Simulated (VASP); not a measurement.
# CsSnBr₃: molecular dynamics with a thermostat

CsSnBr₃, Pm-3m (no. 221), 10 atoms in the cell. PBE, molecular dynamics; PAW potentials Cs_sv, Sn, Br (PBE set).

Ensemble: Nose-Hoover chain; Target temperature (K): 600.

## Input

INCAR:
```
GGA      = PE             # functional
PREC     = Normal         # precision mode
ENCUT    = 220            # plane-wave cutoff, eV
EDIFF    = 1E-6           # SCF threshold, eV
NELMIN   = 4            
NELM     = 60             # most SCF steps
ALGO     = Normal         # electronic algorithm
LREAL    = Auto         
LASPH    = T              # aspherical terms in the spheres
ISMEAR   = 0              # smearing method
SIGMA    = 0.05           # smearing width, eV
ISYM     = 0            
LWAVE    = F              # write WAVECAR
LCHARG   = F              # write CHGCAR
IBRION   = 0              # ionic algorithm
NSW      = 60             # ionic steps
POTIM    = 3.0            # step
TEBEG    = 600          
ISIF     = 2              # what is computed and relaxed
RANDOM_SEED= 701564 0 0   
MDALGO   = 4            
NHC_NCHAINS= 3            
NHC_PERIOD= 30           
KPAR     = 2             
```

KPOINTS:
```
k-points
0
Monkhorst-Pack
  2 2 1
```

POSCAR:
```
CsSnBr3
1.0
    5.8390056100      0.0000000000      0.0000000000
    0.0000000000      5.8390056100      0.0000000000
    0.0000000000      0.0000000000     11.6780112200
Cs Sn Br
2 2 6
Direct
    0.0000000000      0.0000000000      0.0000000000
    0.0000000000      0.0000000000      0.5000000000
    0.5000000000      0.5000000000      0.2500000000
    0.5000000000      0.5000000000      0.7500000000
    0.0000000000      0.5000000000      0.2500000000
    0.0000000000      0.5000000000      0.7500000000
    0.5000000000      0.5000000000      0.0000000000
    0.5000000000      0.5000000000      0.5000000000
    0.5000000000      0.0000000000      0.2500000000
    0.5000000000      0.0000000000      0.7500000000
```

Commands:
```
cat potpaw_PBE.64/Cs_sv/POTCAR potpaw_PBE.64/Sn/POTCAR potpaw_PBE.64/Br/POTCAR > POTCAR
mpirun -np 2 vasp_std > vasp.out
```

## Result

- Mean temperature (K): 499
- Standard error of the mean temperature (K): 41.6
- Relative fluctuation of the kinetic energy: 0.181
- Canonical value of that fluctuation: 0.272
- Rise of the mean potential energy above the start (meV/atom): 27.3
- Electronic steps per ionic step after the first: 4.1

Course of the run:

| Time (fs) | Temperature (K) | Potential energy less the first (meV/atom) |
|---|---|---|
| 3 | 600 | 0.0 |
| 18 | 580 | 2.4 |
| 30 | 536 | 7.5 |
| 45 | 461 | 16.7 |
| 57 | 402 | 24.4 |
| 72 | 359 | 31.2 |
| 84 | 362 | 33.1 |
| 99 | 404 | 32.4 |
| 111 | 457 | 31.3 |
| 126 | 529 | 31.3 |
| 138 | 580 | 33.0 |
| 153 | 614 | 38.2 |
| 165 | 603 | 45.4 |
| 180 | 552 | 56.5 |

REPORT:
```
MDALGO =   4
           NHC_NCHAINS =   3
            NHC_PERIOD =    30
            NHC_NRESPA =    1
                NHC_NS =  1
               SCALING =       0
                 CNEXP =     9.000   14.000
           RANDOM_SEED =            701564                0                0

   original number of atomic DOF:         27
   number of independent constraints:      0
   number of active DOF:                  27

========================================
         MD step No.       1
========================================

  Atomic velocities initialized by STEP_tb

  >Nose-Hoover_chains
                       xs       vs(fs^-1)
   nhc_s>  -0.44224004E-11  -0.58959197E-11
   nhc_s>  -0.13889371E-03  -0.18519805E-03
   nhc_s>  -0.13888889E-03  -0.18515946E-03

  >Energies
                    E_tot             E_pot             E_kin               EPS                ES
   e_b>   -0.31338462E+02   -0.32036470E+02    0.69800822E+00    0.14361312E-04   -0.14362565E-04

  >Temperature
               T_sim     T_inst
   tmprt>    600.000    600.000

           RANDOM_SEED =            701564               60                0

[... steps left out ...]

========================================
         MD step No.      60
========================================

  >Nose-Hoover_chains
                       xs       vs(fs^-1)
   nhc_s>  -0.43580078E+00  -0.21899114E-02
   nhc_s>   0.16547606E+00   0.24106778E-01
   nhc_s>  -0.11300285E+01  -0.20698638E-03

  >Energies
                    E_tot             E_pot             E_kin               EPS                ES
   e_b>   -0.31338360E+02   -0.31471440E+02    0.64252208E+00    0.14881475E+00   -0.65825660E+00

  >Temperature
               T_sim     T_inst
   tmprt>    600.000    552.305

           RANDOM_SEED =            701564               60                0
```

OSZICAR:
```
N       E                     dE             d eps       ncg     rms          rms(c)
DAV:   1     0.349968750717E+03    0.34997E+03   -0.17122E+04   160   0.720E+02
DAV:   2     0.519438888985E+00   -0.34945E+03   -0.34588E+03   224   0.181E+02
DAV:   3    -0.324847618565E+02   -0.33004E+02   -0.32917E+02   192   0.677E+01
DAV:   4    -0.329694638512E+02   -0.48470E+00   -0.48377E+00   192   0.951E+00
DAV:   5    -0.329804262036E+02   -0.10962E-01   -0.10960E-01   192   0.128E+00    0.772E+00
DAV:   6    -0.320989368152E+02    0.88149E+00   -0.16954E+00   192   0.391E+00    0.443E+00
DAV:   7    -0.320247751968E+02    0.74162E-01   -0.89601E-01   192   0.286E+00    0.145E+00
DAV:   8    -0.320345699031E+02   -0.97947E-02   -0.98496E-02   176   0.110E+00    0.260E-01
DAV:   9    -0.320354461322E+02   -0.87623E-03   -0.32425E-03   192   0.243E-01    0.131E-01
DAV:  10    -0.320363267200E+02   -0.88059E-03   -0.17281E-03   160   0.158E-01    0.492E-02
DAV:  11    -0.320364423108E+02   -0.11559E-03   -0.28748E-04   200   0.665E-02    0.242E-02
DAV:  12    -0.320364700615E+02   -0.27751E-04   -0.12044E-04   176   0.414E-02    0.915E-03
[... left out ...]
     58 T=   575. E= -.31333484E+02 F= -.31515876E+02 E0= -.31515876E+02  EK= 0.67351E+00 SP= -.65E+00 SK= 0.15E+00
     59 T=   563. E= -.31333875E+02 F= -.31493219E+02 E0= -.31493219E+02  EK= 0.66000E+00 SP= -.65E+00 SK= 0.15E+00
[... last step whole ...]
       N       E                     dE             d eps       ncg     rms          rms(c)
DAV:   1    -0.314714336264E+02    0.21786E-01   -0.95926E-03   232   0.200E+00    0.103E-02
DAV:   2    -0.314714401590E+02   -0.65326E-05   -0.90222E-05   176   0.406E-02    0.684E-03
DAV:   3    -0.314714400898E+02    0.69208E-07   -0.80638E-07   120   0.467E-03    0.450E-03
DAV:   4    -0.314714400135E+02    0.76284E-07   -0.24279E-07    96   0.220E-03
     60 T=   552. E= -.31334187E+02 F= -.31471440E+02 E0= -.31471440E+02  EK= 0.64670E+00 SP= -.66E+00 SK= 0.15E+00
```

Limits: 180 fs of 10 atoms are too short for converged averages.

VASP 6.6.1 took 204 s on 2 cores (AMD EPYC 7R13 (Zen 3)), a shared host.
